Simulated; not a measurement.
An input for the program (SnAs):

input.yaml

```yaml
crystal:
  lattice:
    - [0.0, 2.8405, 2.8405]
    - [2.8405, 0.0, 2.8405]
    - [2.8405, 2.8405, 0.0]
  atoms:
    - { symbol: Sn, position: [0.0, 0.0, 0.0] }
    - { symbol: As, position: [0.5, 0.5, 0.5] }
hamiltonian:
  xc: pbe
  pseudopotentials: { kind: paw }
kpoints:
  mp_grid: { grid: [8, 8, 8] }
scf:
  occupations: { method: fermi_dirac, width: 0.05 }
output:
  eigenvalues: true
dielectric:
  method: response
```

Potentials or basis: built-in PAW.

The run is started by

```bash
$ dft run input.yaml --threads 2 --pin off --max-ram 5632MiB --backend cpu --events-out ev --progress --plain --runs-dir out
```

Question: What does the program do with it?

Answer: The run stopped without a result. It printed:

Output:

```text
Error: inconsistent input (total_charge, dielectric): the neutral cell has an odd electron count (29.000), which no filling of whole bands holds here — the response to a homogeneous field is an insulator's; give the cell's own charge, if that leaves an even count, or lock an odd total moment (magnetization.spin_polarized: true, magnetization.spin_locking.lock_magnetization: hard, an odd magnetization.initial_magnetization), or remove dielectric
```

Cost: the run behind this (2 atoms in its input) lasted 0.06 s of wall time on 2 threads of Arm Neoverse V1, with a peak memory of 0.077 GiB. The host was shared, and the program was a development build.
